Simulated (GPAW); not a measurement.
# MnPd (Pm-3m) in GPAW: convergence with density grid spacing (A)

Aim: find how far density grid spacing (A) must go before the results for MnPd settle, at PBE. This setting moves, with any that are tied to it; all else stays.

Everything below comes from runs of GPAW 26.7.0. Logs are shortened: lines on timing, memory, paths and dates and some standing lists are left out, and cuts for length are marked. The log counts tension as positive stress, the text compression.

## Step 1: The structure

Symmetry: Pm-3m, No. 221, cubic system. Conventional cell: a = 3.110 Å, b = 3.110 Å, c = 3.110 Å, α = 90.00°, β = 90.00°, γ = 90.00°. Pd (site symmetry m-3m) is surrounded by 8 Mn at 2.69 Å. Mn (site symmetry m-3m) is surrounded by 8 Pd at 2.69 Å.

The cell comes from a database or a generator and needn't be the stable form of this composition.

## Step 2: With density grid spacing (A) 0.24

Input file run.py:

```python
from ase.dft.bandgap import bandgap
from ase.io import read, write
from ase.units import GPa
from gpaw import GPAW, PW

atoms = read('POSCAR')
atoms.set_initial_magnetic_moments([0.0, 4.0])

calc = GPAW(mode=PW(600),
            h=0.24,
            xc='PBE',
            kpts={'size': (7, 7, 7), 'gamma': True},
            occupations={'name': 'fermi-dirac', 'width': 0.05},
            nbands=29,
            convergence={'density': 1e-05, 'energy': 1e-05},
            maxiter=100,
            txt='gpaw.txt')
atoms.calc = calc
energy = atoms.get_potential_energy()
forces = atoms.get_forces()
stress = atoms.get_stress()
calc.write('gs.gpw')
write('result.traj', atoms)
print(f'Energy: {energy:.6f} eV')
print('Forces (eV/A):')
print(forces.round(4))
print('Stress (GPa):', (stress / GPa).round(3))
print('Moments:', calc.get_magnetic_moments().round(3))
print('Fermi level:', round(calc.get_fermi_level(), 4), 'eV')
print(f'Gap: {bandgap(calc)[0]:.4f} eV, direct: {bandgap(calc, direct=True)[0]:.4f} eV')
```

Input file POSCAR:

```
MnPd
1.0
    3.1101250800      0.0000000000      0.0000000000
    0.0000000000      3.1101250800      0.0000000000
    0.0000000000      0.0000000000      3.1101250800
Pd Mn
1 1
Direct
    0.5000000000      0.5000000000      0.5000000000
    0.0000000000      0.0000000000      0.0000000000
```

Potentials or basis: GPAW PAW data sets (gpaw-data 1.2.1), pw.

Started as:

```
OMP_NUM_THREADS=1 python run.py
```

It took 22 s on 1 thread of Arm Neoverse V1, shared host; peak memory 0.15 GiB.

What came out:

```yaml
Free_energy: -13.8711 eV
Pressure: 2.2 GPa
Band_gap_on_the_k_mesh: none (metal or under the smearing width)
Net_moment: 4.52 μB per cell
Site_moments: Pd +0.41; Mn +3.87 μB
```

## Step 3: With density grid spacing (A) 0.2

run.py: that of step 2 with these lines changed.

```diff
@@ -9,3 +9,3 @@
 calc = GPAW(mode=PW(600),
-            h=0.24,
+            h=0.2,
             xc='PBE',
```

POSCAR is that of step 2.

Potentials or basis: GPAW PAW data sets (gpaw-data 1.2.1), pw.

Started as:

```
OMP_NUM_THREADS=1 python run.py
```

Wall time 23 s (1 thread of Arm Neoverse V1, shared host); peak memory 0.16 GiB.

Results:

```yaml
Free_energy: -13.8713 eV
Pressure: 2.2 GPa
Band_gap_on_the_k_mesh: none (metal or under the smearing width)
Net_moment: 4.52 μB per cell
Site_moments: Pd +0.41; Mn +3.87 μB
```

## Step 4: With density grid spacing (A) 0.17

run.py: that of step 3 with these lines changed.

```diff
@@ -9,3 +9,3 @@
 calc = GPAW(mode=PW(600),
-            h=0.2,
+            h=0.17,
             xc='PBE',
```

POSCAR is that of step 3.

Started as:

```
OMP_NUM_THREADS=1 python run.py
```

Run time: 30 s. Hardware: 1 thread of Arm Neoverse V1, shared host; peak memory 0.17 GiB.

Results:

```yaml
Free_energy: -13.8715 eV
Pressure: 2.2 GPa
Band_gap_on_the_k_mesh: none (metal or under the smearing width)
Net_moment: 4.52 μB per cell
Site_moments: Pd +0.41; Mn +3.87 μB
```

## Step 5: With density grid spacing (A) 0.15

run.py: that of step 4 with these lines changed.

```diff
@@ -9,3 +9,3 @@
 calc = GPAW(mode=PW(600),
-            h=0.17,
+            h=0.15,
             xc='PBE',
```

POSCAR is that of step 4.

Started as:

```
OMP_NUM_THREADS=1 python run.py
```

It took 45 s on 1 thread of Arm Neoverse V1, shared host; peak memory 0.17 GiB.

It converged, with:

```yaml
Free_energy: -13.8715 eV
Pressure: 2.2 GPa
Band_gap_on_the_k_mesh: none (metal or under the smearing width)
Net_moment: 4.52 μB per cell
Site_moments: Pd +0.41; Mn +3.87 μB
```

## Step 6: With density grid spacing (A) 0.13

run.py: that of step 5 with these lines changed.

```diff
@@ -9,3 +9,3 @@
 calc = GPAW(mode=PW(600),
-            h=0.15,
+            h=0.13,
             xc='PBE',
```

POSCAR is that of step 5.

Potentials or basis: GPAW PAW data sets (gpaw-data 1.2.1), pw.

Started as:

```
OMP_NUM_THREADS=1 python run.py
```

Wall time 53 s (1 thread of Arm Neoverse V1, shared host); peak memory 0.19 GiB.

Results (log left out):

```
Free energy            : -13.8715 eV
Pressure               : 2.2 GPa
Band gap on the k mesh : none (metal or under the smearing width)
Net moment             : 4.52 μB per cell
Site moments           : Pd +0.41; Mn +3.87 μB
```

## Step 7: With density grid spacing (A) 0.11

run.py: that of step 6 with these lines changed.

```diff
@@ -9,3 +9,3 @@
 calc = GPAW(mode=PW(600),
-            h=0.13,
+            h=0.11,
             xc='PBE',
```

POSCAR is that of step 6.

Started as:

```
OMP_NUM_THREADS=1 python run.py
```

Run time: 94 s. Hardware: 1 thread of Arm Neoverse V1, shared host; peak memory 0.24 GiB.

Results (log left out):

| Property | Result |
| --- | --- |
| Free energy | -13.8716 eV |
| Pressure | 2.2 GPa |
| Band gap on the k mesh | none (metal or under the smearing width) |
| Net moment | 4.52 μB per cell |
| Site moments | Pd +0.41; Mn +3.87 μB |

## Step 8: With density grid spacing (A) 0.09

run.py: that of step 7 with these lines changed.

```diff
@@ -9,3 +9,3 @@
 calc = GPAW(mode=PW(600),
-            h=0.11,
+            h=0.09,
             xc='PBE',
```

POSCAR is that of step 7.

Potentials or basis: GPAW PAW data sets (gpaw-data 1.2.1), pw.

Started as:

```
OMP_NUM_THREADS=1 python run.py
```

gpaw.txt:

```text
__  _  _
 | _ |_)|_||  |
 |__||  | ||/\| - 26.7.0

Input parameters:
  mode=PW(ecut=600.0),
  convergence={'density': 1e-05, 'energy': 1e-05},
  h=0.09,
  kpts=MonkhorstPack(size=(7, 7, 7), gamma=True),
  maxiter=100,
  nbands=29,
  occupations=Occupations(name='fermi-dirac', width=0.05),
  xc=XC(name='PBE')

Diagonalizing LCAO Hamiltonian
Converting LCAO to pw mode
   .-------.
  /|       |
 * |       |
 | |  Pd   |
 | .-------.
 |/       /
 Mn------*

Atoms  # Å, Bohr magnetons
|   | symbol |        x |        y |        z |    initial magnetic moments |
|---|--------|----------|----------|----------|-----------------------------|
| 0 |     Pd | 1.555063 | 1.555063 | 1.555063 | ( 0.0000,  0.0000,  0.0000) |
| 1 |     Mn | 0.000000 | 0.000000 | 0.000000 | ( 0.0000,  0.0000,  4.0000) |

Unit cell  # Å
| periodic |        x |        y |        z |  lengths |    angles |
|----------|----------|----------|----------|----------|-----------|
|      yes | 3.110125 | 0.000000 | 0.000000 | 3.110125 | 90.000000 |
|      yes | 0.000000 | 3.110125 | 0.000000 | 3.110125 | 90.000000 |
|      yes | 0.000000 | 0.000000 | 3.110125 | 3.110125 | 90.000000 |

Number of symmetries: 48
Symmetry operations  # r_c * U_cc + t_c -> r_c
|    | kind |            matrix            |
|----|------|------------------------------|
|  0 |  E   |  1, 0, 0,  0, 1, 0,  0, 0, 1 |
|  1 |  σ   |  1, 0, 0,  0, 1, 0,  0, 0,-1 |
|  2 |  σ   |  1, 0, 0,  0, 0, 1,  0, 1, 0 |
|  3 |  C4  |  1, 0, 0,  0, 0, 1,  0,-1, 0 |
|  4 |  C4  |  1, 0, 0,  0, 0,-1,  0, 1, 0 |
|  5 |  σ   |  1, 0, 0,  0, 0,-1,  0,-1, 0 |
|  6 |  σ   |  1, 0, 0,  0,-1, 0,  0, 0, 1 |
|  7 |  C2  |  1, 0, 0,  0,-1, 0,  0, 0,-1 |
|  8 |  σ   |  0, 1, 0,  1, 0, 0,  0, 0, 1 |
|  9 |  C2  |  0, 1, 0,  1, 0, 0,  0, 0,-1 |
| 10 |  C3  |  0, 1, 0,  0, 0, 1,  1, 0, 0 |
| 11 |  S6  |  0, 1, 0,  0, 0, 1, -1, 0, 0 |
| 12 |  S6  |  0, 1, 0,  0, 0,-1,  1, 0, 0 |
| 13 |  C3  |  0, 1, 0,  0, 0,-1, -1, 0, 0 |
| 14 |  C4  |  0, 1, 0, -1, 0, 0,  0, 0, 1 |
| 15 |  S4  |  0, 1, 0, -1, 0, 0,  0, 0,-1 |
| 16 |  C3  |  0, 0, 1,  1, 0, 0,  0, 1, 0 |
| 17 |  S6  |  0, 0, 1,  1, 0, 0,  0,-1, 0 |
| 18 |  σ   |  0, 0, 1,  0, 1, 0,  1, 0, 0 |
| 19 |  C4  |  0, 0, 1,  0, 1, 0, -1, 0, 0 |
| 20 |  C2  |  0, 0, 1,  0,-1, 0,  1, 0, 0 |
| 21 |  S4  |  0, 0, 1,  0,-1, 0, -1, 0, 0 |
| 22 |  S6  |  0, 0, 1, -1, 0, 0,  0, 1, 0 |
| 23 |  C3  |  0, 0, 1, -1, 0, 0,  0,-1, 0 |
| 24 |  S6  |  0, 0,-1,  1, 0, 0,  0, 1, 0 |
| 25 |  C3  |  0, 0,-1,  1, 0, 0,  0,-1, 0 |
| 26 |  C4  |  0, 0,-1,  0, 1, 0,  1, 0, 0 |
| 27 |  σ   |  0, 0,-1,  0, 1, 0, -1, 0, 0 |
| 28 |  S4  |  0, 0,-1,  0,-1, 0,  1, 0, 0 |
| 29 |  C2  |  0, 0,-1,  0,-1, 0, -1, 0, 0 |
| 30 |  C3  |  0, 0,-1, -1, 0, 0,  0, 1, 0 |
| 31 |  S6  |  0, 0,-1, -1, 0, 0,  0,-1, 0 |
| 32 |  C4  |  0,-1, 0,  1, 0, 0,  0, 0, 1 |
| 33 |  S4  |  0,-1, 0,  1, 0, 0,  0, 0,-1 |
| 34 |  S6  |  0,-1, 0,  0, 0, 1,  1, 0, 0 |
| 35 |  C3  |  0,-1, 0,  0, 0, 1, -1, 0, 0 |
| 36 |  C3  |  0,-1, 0,  0, 0,-1,  1, 0, 0 |
| 37 |  S6  |  0,-1, 0,  0, 0,-1, -1, 0, 0 |
| 38 |  σ   |  0,-1, 0, -1, 0, 0,  0, 0, 1 |
| 39 |  C2  |  0,-1, 0, -1, 0, 0,  0, 0,-1 |
| 40 |  σ   | -1, 0, 0,  0, 1, 0,  0, 0, 1 |
| 41 |  C2  | -1, 0, 0,  0, 1, 0,  0, 0,-1 |
[... 101 lines left out ...]

    Using partial waves for Mn as LCAO basis

Reference energy: -168741.578791  # eV

eigensolver:
  PPCG
  Converge bands: occupied
  niter=2

density mixing:
  MSR1-Mixer
  Pratt-step length: 0.05
  Maximum mixing coefficient: 0.75
  Old densities: 10
  SVD Regularization: 0.005
  Good broyden scale: 1.0
  Trust region scale: 1.0
  Backstep threshold: 4.0
  History deletion threshold: 6.0
  Fourier metric: weight=20.0, sigma=0.015

occupation numbers:
  Fermi-Dirac:
    width: 0.0500  # eV

poisson solver:
  ecut: 4800.0  # eV

xc functional:
  name: PBE with 2 nearest neighbor stencil

convergence criteria:
- Maximum integral of absolute [dens]ity change: 1e-05 electrons / valence electron
- Maximum [total energy] change in last 3 cyles: 1e-05 eV / valence electron
- Maximum integral of absolute [eigenst]ate change: 4e-08 eV^2 / valence electron
maximum number of iterations: 100

SCF iterations
|iter     | |      energy | eigst |  dens |  magmom |
|---------|-|-------------|-------|-------|---------|
|iter:   1| |  -20.275506 | +0.14 |       |  +4.0042|
|iter:   2| |  -14.777757 | -1.65 | -0.53 |  +3.9138|
|iter:   3| |  -14.165171 | -2.33 | -1.03 |  +3.9550|
|iter:   4| |  -13.881492 | -1.98 | -1.21 |  +4.0533|
|iter:   5| |  -13.853440 | -3.17 | -1.51 |  +4.0923|
|iter:   6| |  -13.842723 | -3.33 | -1.60 |  +4.1953|
|iter:   7| |  -13.858461 | -3.49 | -1.78 |  +4.3749|
|iter:   8| |  -13.863669 | -3.92 | -2.11 |  +4.4821|
|iter:   9| |  -13.863773 | -5.58 | -2.54 |  +4.4864|
|iter:  10| |  -13.863908c| -5.01 | -2.62 |  +4.5206|
|iter:  11| |  -13.863904c| -6.63 | -3.32 |  +4.5232|
|iter:  12| |  -13.863910c| -6.77 | -3.82 |  +4.5246|
|iter:  13| |  -13.863909c| -7.59c| -4.28 |  +4.5243|
|iter:  14| |  -13.863909c| -8.39c| -5.11c|  +4.5243|

Converged in 14 steps
Energy contributions relative to reference atoms: (reference = -168741.578791)

Energy contributions:
  Kinetic:           5.543809
  Coulomb:          -8.455838
  Zero:              0.014564
  External:          0.000000
  Xc:              -10.958791
  Entropy:          -0.015305
  Spinorbit:         0.000000
  ----------------------------
  Free energy:     -13.871561
  Extrapolated:    -13.863909

dipole moment: (-6.945819, -6.945819, -6.945819)  # |e|*Ang

Total magnetic moment: (0.000000, 0.000000, 4.524302)

Local magnetic moments
|        x |        y |        z |
|----------|----------|----------|
| 0.000000 | 0.000000 | 0.413320 |  # Pd   0
| 0.000000 | 0.000000 | 3.867025 |  # Mn   1

Fermi level: 8.936
Eigenvalues  # (at kpt = [0.000, 0.000, 0.000])
| band index |      eig [eV] | occ [0-1] |      eig [eV] | occ [0-1] |
|------------|---------------|-----------|---------------|-----------|
|          0 |       -72.345 |     1.000 |       -68.028 |     1.000 |
|        ... |               |           |               |           |
|          8 |         3.415 |     1.000 |         4.244 |     1.000 |
|          9 |         3.415 |     1.000 |         4.244 |     1.000 |
|         10 |         5.558 |     1.000 |         6.449 |     1.000 |
|         11 |         5.558 |     1.000 |         6.449 |     1.000 |
|         12 |         5.558 |     1.000 |         6.449 |     1.000 |
|         13 |         7.032 |     1.000 |        10.086 |     0.000 |
|         14 |         7.032 |     1.000 |        10.086 |     0.000 |
|         15 |         8.038 |     1.000 |        11.194 |     0.000 |
|         16 |         8.038 |     1.000 |        11.194 |     0.000 |
|         17 |         8.038 |     1.000 |        11.194 |     0.000 |
|         18 |        16.435 |     0.000 |        17.071 |     0.000 |
|         19 |        16.435 |     0.000 |        17.071 |     0.000 |
|         20 |        16.435 |     0.000 |        17.071 |     0.000 |
|         21 |        22.966 |     0.000 |        24.209 |     0.000 |
|         22 |        22.966 |     0.000 |        24.209 |     0.000 |
|        ... |               |           |               |           |
|         28 |        34.559 |     0.000 |        34.896 |     0.000 |

No gap
No difference between direct/indirect transitions

Forces  # eV/Ang
|        x |        y |        z |
|----------|----------|----------|
| -0.00000 | -0.00000 | -0.00000 |  # Pd   0
| -0.00000 | -0.00000 | -0.00000 |  # Mn   1

Stress tensor  # eV/Ang^3
|         x |         y |         z |
|-----------|-----------|-----------|
| -0.013804 |  0.000000 |  0.000000 |
|  0.000000 | -0.013804 |  0.000000 |
|  0.000000 |  0.000000 | -0.013804 |

# Writing to gs.gpw (mode='')
```

Run time: 2.5 min. Hardware: 1 thread of Arm Neoverse V1, shared host; peak memory 0.3 GiB.

What came out:

```
Free energy            : -13.8716 eV
Pressure               : 2.2 GPa
Band gap on the k mesh : none (metal or under the smearing width)
Net moment             : 4.52 μB per cell
Site moments           : Pd +0.41; Mn +3.87 μB
```

## Step 9: Result

```
density grid spacing (A)  energy less the tightest run, at zero smearing (meV/atom)  SCF cycles  CPU time (s)  peak memory (GiB)
                    0.24                                                       0.24          14            22               0.15
                     0.2                                                       0.14          14            23               0.16
                    0.17                                                       0.05          14            30               0.17
                    0.15                                                       0.04          14            45               0.17
                    0.13                                                       0.02          14            53               0.19
                    0.11                                                       0.01          14            94               0.24
                    0.09                                                       0.00          14           150                0.3
```

Against the tightest run, the energy stays within 1 meV/atom from 0.24 on. The tightest run that finished is the yardstick and may itself not be fully converged.
